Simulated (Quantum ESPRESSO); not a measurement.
# HgS (F-43m) in Quantum ESPRESSO: further runs, part 2 of 2

Quantum ESPRESSO 7.5. Earlier steps stand in the parts before.

### Step 4. Band structure, PBE

Contents of pw.in:

```
&CONTROL
  calculation = 'scf'
  prefix = 'pwscf'
  outdir = './tmp'
  pseudo_dir = './pseudo'
  tprnfor = .true.
  tstress = .true.
  disk_io = 'low'
/
&SYSTEM
  ibrav = 0
  nat = 2
  ntyp = 2
  ecutwfc = 45
  ecutrho = 360
  nbnd = 15
  occupations = 'smearing'
  smearing = 'fd'
  degauss = 0.00367493
/
&ELECTRONS
  conv_thr = 4d-10
  electron_maxstep = 120
  mixing_beta = 0.5
/
ATOMIC_SPECIES
Hg   200.5920 hg_pbe_v1.uspp.F.UPF
S     32.0600 s_pbe_v1.4.uspp.F.UPF
CELL_PARAMETERS angstrom
   0.0000000000    2.9258500000    2.9258500000
   2.9258500000    0.0000000000    2.9258500000
   2.9258500000    2.9258500000    0.0000000000
ATOMIC_POSITIONS crystal
Hg     0.0000000000    0.0000000000    0.0000000000
S      0.7500000000    0.7500000000    0.7500000000
K_POINTS automatic
8 8 8 0 0 0
```

Contents of bands.in:

```
&CONTROL
  calculation = 'bands'
  prefix = 'pwscf'
  outdir = './tmp'
  pseudo_dir = './pseudo'
  disk_io = 'low'
  verbosity = 'high'
/
&SYSTEM
  ibrav = 0
  nat = 2
  ntyp = 2
  ecutwfc = 45
  ecutrho = 360
  nbnd = 15
  occupations = 'smearing'
  smearing = 'fd'
  degauss = 0.00367493
/
&ELECTRONS
  conv_thr = 1d-08
  electron_maxstep = 120
  mixing_beta = 0.5
  diago_full_acc = .true.
  startingwfc = 'random'
/
ATOMIC_SPECIES
Hg   200.5920 hg_pbe_v1.uspp.F.UPF
S     32.0600 s_pbe_v1.4.uspp.F.UPF
CELL_PARAMETERS angstrom
   0.0000000000    2.9258500000    2.9258500000
   2.9258500000    0.0000000000    2.9258500000
   2.9258500000    2.9258500000    0.0000000000
ATOMIC_POSITIONS crystal
Hg     0.0000000000    0.0000000000    0.0000000000
S      0.7500000000    0.7500000000    0.7500000000
K_POINTS crystal
60
 0.0000000000  0.0000000000  0.0000000000 1
 0.0625000000  0.0000000000  0.0625000000 1
 0.1250000000  0.0000000000  0.1250000000 1
 0.1875000000  0.0000000000  0.1875000000 1
 0.2500000000  0.0000000000  0.2500000000 1
 0.3125000000  0.0000000000  0.3125000000 1
 0.3750000000  0.0000000000  0.3750000000 1
 0.4375000000  0.0000000000  0.4375000000 1
 0.5000000000  0.0000000000  0.5000000000 1
 0.5000000000  0.0625000000  0.5625000000 1
 0.5000000000  0.1250000000  0.6250000000 1
 0.5000000000  0.1875000000  0.6875000000 1
 0.5000000000  0.2500000000  0.7500000000 1
 0.4375000000  0.3125000000  0.7500000000 1
 0.3750000000  0.3750000000  0.7500000000 1
 0.3375000000  0.3375000000  0.6750000000 1
 0.3000000000  0.3000000000  0.6000000000 1
 0.2625000000  0.2625000000  0.5250000000 1
 0.2250000000  0.2250000000  0.4500000000 1
 0.1875000000  0.1875000000  0.3750000000 1
 0.1500000000  0.1500000000  0.3000000000 1
 0.1125000000  0.1125000000  0.2250000000 1
 0.0750000000  0.0750000000  0.1500000000 1
 0.0375000000  0.0375000000  0.0750000000 1
 0.0000000000  0.0000000000  0.0000000000 1
 0.0625000000  0.0625000000  0.0625000000 1
 0.1250000000  0.1250000000  0.1250000000 1
 0.1875000000  0.1875000000  0.1875000000 1
 0.2500000000  0.2500000000  0.2500000000 1
 0.3125000000  0.3125000000  0.3125000000 1
 0.3750000000  0.3750000000  0.3750000000 1
 0.4375000000  0.4375000000  0.4375000000 1
 0.5000000000  0.5000000000  0.5000000000 1
 0.5250000000  0.4500000000  0.5250000000 1
 0.5500000000  0.4000000000  0.5500000000 1
 0.5750000000  0.3500000000  0.5750000000 1
 0.6000000000  0.3000000000  0.6000000000 1
 0.6250000000  0.2500000000  0.6250000000 1
 0.5833333333  0.2500000000  0.6666666667 1
 0.5416666667  0.2500000000  0.7083333333 1
 0.5000000000  0.2500000000  0.7500000000 1
 0.5000000000  0.2857142857  0.7142857143 1
 0.5000000000  0.3214285714  0.6785714286 1
 0.5000000000  0.3571428571  0.6428571429 1
 0.5000000000  0.3928571429  0.6071428571 1
 0.5000000000  0.4285714286  0.5714285714 1
 0.5000000000  0.4642857143  0.5357142857 1
 0.5000000000  0.5000000000  0.5000000000 1
 0.4821428571  0.4821428571  0.5357142857 1
 0.4642857143  0.4642857143  0.5714285714 1
 0.4464285714  0.4464285714  0.6071428571 1
 0.4285714286  0.4285714286  0.6428571429 1
 0.4107142857  0.4107142857  0.6785714286 1
 0.3928571429  0.3928571429  0.7142857143 1
 0.3750000000  0.3750000000  0.7500000000 1
 0.6250000000  0.2500000000  0.6250000000 1
 0.5937500000  0.1875000000  0.5937500000 1
 0.5625000000  0.1250000000  0.5625000000 1
 0.5312500000  0.0625000000  0.5312500000 1
 0.5000000000  0.0000000000  0.5000000000 1
```

Potentials or basis: GBRV 1.5 PBE.

Launch:

```sh
$ OMP_NUM_THREADS=1 pw.x -in pw.in > pw.out
$ OMP_NUM_THREADS=1 pw.x -in bands.in > bands.out
```

The run converged. Its results:

- Free energy: -1794.4783 eV
- Pressure: 4.5 GPa
- Band gap on the k mesh: none (metal or under the smearing width)

Levels at the corners of the path, in eV from the Fermi level:
```tsv
point	band 5	band 6	band 7	band 8	band 9	band 10	band 11	band 12	band 13	band 14
Γ	-6.27	-6.27	-0.56	-0.06	-0.06	-0.06	5.92	5.92	5.92	9.86
X	-6.11	-5.84	-4.96	-2.42	-2.42	3.14	3.38	8.44	10.17	10.17
W	-6.33	-5.49	-5.26	-2.91	-2.40	3.71	5.25	6.68	7.82	10.54
K	-6.19	-5.63	-5.21	-2.96	-1.97	3.24	4.64	8.07	8.43	9.10
Γ	-6.27	-6.27	-0.56	-0.06	-0.06	-0.06	5.92	5.92	5.92	9.86
L	-6.20	-5.86	-5.62	-1.05	-1.05	1.50	6.68	6.68	6.85	10.07
U	-6.19	-5.63	-5.21	-2.96	-1.97	3.24	4.64	8.07	8.43	9.10
W	-6.33	-5.49	-5.26	-2.91	-2.40	3.71	5.25	6.68	7.82	10.54
L	-6.20	-5.86	-5.62	-1.05	-1.05	1.50	6.68	6.68	6.85	10.07
K	-6.19	-5.63	-5.21	-2.96	-1.97	3.24	4.64	8.07	8.43	9.10
U	-6.19	-5.63	-5.21	-2.96	-1.97	3.24	4.64	8.07	8.43	9.10
X	-6.11	-5.84	-4.96	-2.42	-2.42	3.14	3.38	8.44	10.17	10.17
```

Caveat: spin-orbit coupling is left out, which moves the levels of the heavy elements.

### Step 5. Band structure, PBE

pw.in: that of step 4 with these lines changed.

```diff
@@ -14,3 +14,3 @@
   ecutwfc = 45
-  ecutrho = 360
+  ecutrho = 270
   nbnd = 15
@@ -26,4 +26,4 @@
 ATOMIC_SPECIES
-Hg   200.5920 hg_pbe_v1.uspp.F.UPF
-S     32.0600 s_pbe_v1.4.uspp.F.UPF
+Hg   200.5920 Hg.GGA_PBE-JTH.UPF
+S     32.0600 S.GGA_PBE-JTH.UPF
 CELL_PARAMETERS angstrom
```

bands.in: that of step 4 with these lines changed.

```diff
@@ -13,3 +13,3 @@
   ecutwfc = 45
-  ecutrho = 360
+  ecutrho = 270
   nbnd = 15
@@ -27,4 +27,4 @@
 ATOMIC_SPECIES
-Hg   200.5920 hg_pbe_v1.uspp.F.UPF
-S     32.0600 s_pbe_v1.4.uspp.F.UPF
+Hg   200.5920 Hg.GGA_PBE-JTH.UPF
+S     32.0600 S.GGA_PBE-JTH.UPF
 CELL_PARAMETERS angstrom
```

Potentials or basis: JTH 2.0 PBE.

Launch:

```sh
$ OMP_NUM_THREADS=1 pw.x -in pw.in > pw.out
$ OMP_NUM_THREADS=1 pw.x -in bands.in > bands.out
```

pw.out:

```text
This program is part of the open-source Quantum ESPRESSO suite
     for quantum simulation of materials; please cite
         "P. Giannozzi et al., J. Phys.:Condens. Matter 21 395502 (2009);
         "P. Giannozzi et al., J. Phys.:Condens. Matter 29 465901 (2017);
         "P. Giannozzi et al., J. Chem. Phys. 152 154105 (2020);
     in publications or presentations arising from this work. More details at

     file Hg.GGA_PBE-JTH.UPF: wavefunction(s)  6S 0S 6P 0P 5D 0D renormalized
     file S.GGA_PBE-JTH.UPF: wavefunction(s)  3S 0S 3P 0P renormalized
     Message from routine setup:
     using ibrav=0 with symmetry is DISCOURAGED, use correct ibrav instead

     G-vector sticks info
     --------------------
     sticks:   dense  smooth     PW     G-vecs:    dense   smooth      PW
     Sum        1147     757    241                25509    13803    2397

     Using Slab Decomposition

     bravais-lattice index     =            0
     lattice parameter (alat)  =       7.8193  a.u.
     unit-cell volume          =     338.0514 (a.u.)^3
     number of atoms/cell      =            2
     number of atomic types    =            2
     number of electrons       =        18.00
     number of Kohn-Sham states=           15
     kinetic-energy cutoff     =      45.0000  Ry
     charge density cutoff     =     270.0000  Ry
     scf convergence threshold =      4.0E-10
     mixing beta               =       0.5000
     number of iterations used =            8  plain     mixing
     Exchange-correlation= SLA PW PBX PBC
                           (   1   4   3   4   0   0   0)

     celldm(1)=   7.819265  celldm(2)=   0.000000  celldm(3)=   0.000000
     celldm(4)=   0.000000  celldm(5)=   0.000000  celldm(6)=   0.000000

     crystal axes: (cart. coord. in units of alat)
               a(1) = (   0.000000   0.707107   0.707107 )
               a(2) = (   0.707107   0.000000   0.707107 )
               a(3) = (   0.707107   0.707107   0.000000 )

     reciprocal axes: (cart. coord. in units 2 pi/alat)
               b(1) = ( -0.707107  0.707107  0.707107 )
               b(2) = (  0.707107 -0.707107  0.707107 )
               b(3) = (  0.707107  0.707107 -0.707107 )

     PseudoPot. # 1 for Hg read from file:
     Hg.GGA_PBE-JTH.UPF
     Pseudo is Projector augmented-wave + core cor, Zval = 12.0
     Generated using ATOMPAW code
     Shape of augmentation charge: SINC**2
     Using radial grid of 1128 points,  6 beta functions with:
                l(1) =   0
                l(2) =   0
                l(3) =   1
                l(4) =   1
[... 35 lines left out ...]
        k(    6) = (   0.1767767   0.0000000   0.0000000), wk =   0.0234375
[... 21 lines left out ...]
        k(   28) = (  -0.7071068   0.1767767  -0.0000000), wk =   0.0468750
        k(   29) = (  -0.7071068   0.3535534   0.0000000), wk =   0.0234375

     Dense  grid:    25509 G-vectors     FFT dimensions: (  45,  45,  45)

     Smooth grid:    13803 G-vectors     FFT dimensions: (  36,  36,  36)

     Check: negative core charge=   -0.000003

     Initial potential from superposition of free atoms

     starting charge      17.9999, renormalised to      18.0000

     negative rho (up, down):  5.474E-02 0.000E+00
     Starting wfcs are   26 randomized atomic wfcs

     Self-consistent Calculation

     iteration #  1     ecut=    45.00 Ry     beta= 0.50
     Davidson diagonalization with overlap
     ethr =  1.00E-02,  avg # of iterations =  5.7

     Threshold (ethr) on eigenvalues was too large:
     Diagonalizing with lowered threshold

     Davidson diagonalization with overlap
     ethr =  6.38E-04,  avg # of iterations =  3.8

     negative rho (up, down):  5.846E-02 0.000E+00
[... 67 lines left out ...]
     iteration #  9     ecut=    45.00 Ry     beta= 0.50
     Davidson diagonalization with overlap
     ethr =  1.55E-11,  avg # of iterations =  3.1

     negative rho (up, down):  5.881E-02 0.000E+00

     End of self-consistent calculation

          k = 0.0000 0.0000 0.0000 (  1759 PWs)   bands (ev):

    -6.2758  -0.0946  -0.0946  -0.0946   0.8189   0.8189   6.5597   7.0121
     7.0121   7.0121  13.0083  13.0083  13.0083  16.9789  18.4623
[... 93 lines left out ...]
    -5.5696   0.1567   0.4210   0.6178   0.8971   1.4571   1.8975   4.1288
     5.1206  10.3421  11.7307  15.1579  15.5393  16.1727  18.6656

          k =-0.7071 0.0000 0.0000 (  1724 PWs)   bands (ev):

    -5.5528   0.0409   0.5372   0.5372   0.9781   1.2489   2.1423   4.6732
     4.6732  10.2344  10.4389  15.5573  17.2515  17.2515  18.3967

          k = 0.3536 0.1768 0.0000 (  1727 PWs)   bands (ev):
[... 26 lines left out ...]
    -5.6081   0.2126   0.2951   0.7091   0.8120   1.2017   2.1931   4.2037
     5.2889  10.4682  12.4747  13.4227  15.5658  16.6985  18.5272

          k =-0.7071 0.1768-0.0000 (  1714 PWs)   bands (ev):

    -5.5536   0.1377   0.4562   0.5665   0.9202   1.4248   1.9953   4.4281
     4.6767  10.5215  11.1253  15.2339  15.4849  17.4339  19.2214

          k =-0.7071 0.3536 0.0000 (  1744 PWs)   bands (ev):

    -5.5544   0.2459   0.3951   0.6912   0.7573   1.5945   1.8500   4.1845
     4.6794  10.8370  12.3220  13.7734  14.9036  17.6180  19.7397

     the Fermi energy is     7.0694 ev

!    total energy              =    -871.28614910 Ry
     total all-electron energy =      -871.286149 Ry
     estimated scf accuracy    <          3.6E-10 Ry
     smearing contrib. (-TS)   =      -0.00004536 Ry
     internal energy E=F+TS    =    -871.28610373 Ry

     The total energy is F=E-TS. E is the sum of the following terms:
     one-electron contribution =     -19.05916549 Ry
     hartree contribution      =      23.23077652 Ry
     xc contribution           =     -18.30269779 Ry
     ewald contribution        =     -85.07366287 Ry
     one-center paw contrib.   =    -772.08135410 Ry

     convergence has been achieved in   9 iterations

     negative rho (up, down):  5.881E-02 0.000E+00

     Forces acting on atoms (cartesian axes, Ry/au):

     atom    1 type  1   force =    -0.00000000    0.00000000   -0.00000000
     atom    2 type  2   force =     0.00000000    0.00000000    0.00000000

     Total force =     0.000000     Total SCF correction =     0.000000

     Computing stress (Cartesian axis) and pressure

     negative rho (up, down):  5.881E-02 0.000E+00
          total   stress  (Ry/bohr**3)                   (kbar)     P=       43.79
   0.00029765  -0.00000000  -0.00000000           43.79       -0.00       -0.00
  -0.00000000   0.00029765  -0.00000000           -0.00       43.79       -0.00
  -0.00000000   0.00000000   0.00029765           -0.00        0.00       43.79

=------------------------------------------------------------------------------=
   JOB DONE.
=------------------------------------------------------------------------------=
```

What came out:

| Item | Value |
| --- | --- |
| Free energy | -11854.4520 eV |
| Pressure | 4.4 GPa |
| Band gap on the k mesh | none (metal or under the smearing width) |

Levels at the corners of the path, in eV from the Fermi level:
```csv
point,band 5,band 6,band 7,band 8,band 9,band 10,band 11,band 12,band 13,band 14
Γ,-6.25,-6.25,-0.51,-0.06,-0.06,-0.06,5.94,5.94,5.94,9.91
X,-6.09,-5.82,-4.93,-2.40,-2.40,3.17,3.37,8.49,10.18,10.18
W,-6.31,-5.47,-5.22,-2.88,-2.39,3.77,5.25,6.70,7.83,10.55
K,-6.17,-5.61,-5.17,-2.94,-1.95,3.27,4.66,8.09,8.47,9.10
Γ,-6.25,-6.25,-0.51,-0.06,-0.06,-0.06,5.94,5.94,5.94,9.91
L,-6.18,-5.84,-5.58,-1.04,-1.04,1.54,6.68,6.68,6.89,10.15
U,-6.17,-5.61,-5.17,-2.94,-1.95,3.27,4.66,8.09,8.47,9.10
W,-6.31,-5.47,-5.22,-2.88,-2.39,3.77,5.25,6.70,7.83,10.55
L,-6.18,-5.84,-5.58,-1.04,-1.04,1.54,6.68,6.68,6.89,10.15
K,-6.17,-5.61,-5.17,-2.94,-1.95,3.27,4.66,8.09,8.47,9.10
U,-6.17,-5.61,-5.17,-2.94,-1.95,3.27,4.66,8.09,8.47,9.10
X,-6.09,-5.82,-4.93,-2.40,-2.40,3.17,3.37,8.49,10.18,10.18
```

Caveat: the cutoff is low for these files, which shifts pressure and relaxed volume; some levels on the path didn't converge; spin-orbit coupling is left out, which moves the levels of the heavy elements.

### Step 6. Summary

| potentials or basis | spin | cutoff (eV) | gap on the mesh (eV) | pressure (GPa) |
| --- | --- | --- | --- | --- |
| PseudoDojo 0.4.1 SR PBE standard | off | 898 | none | 4.1 |
| PseudoDojo 0.4 FR PBE standard | SOC, no magnetisation | 898 | 0.11 | 3.5 |
| GBRV 1.5 PBE | off | 612 | none | 4.5 |
| JTH 2.0 PBE | off | 612 | none | 4.4 |

Alike in all rows: task band structure; level PBE; cell as given; k mesh 8 × 8 × 8; smearing fermi-dirac 0.05 eV.

Caveats: spin-orbit coupling is left out, which moves the levels of the heavy elements (some runs); the cutoff is low for these files, which shifts pressure and relaxed volume (some runs); some levels on the path didn't converge (some runs).

Total energies depend on the potentials used, so only differences within one code and one set of settings carry meaning.
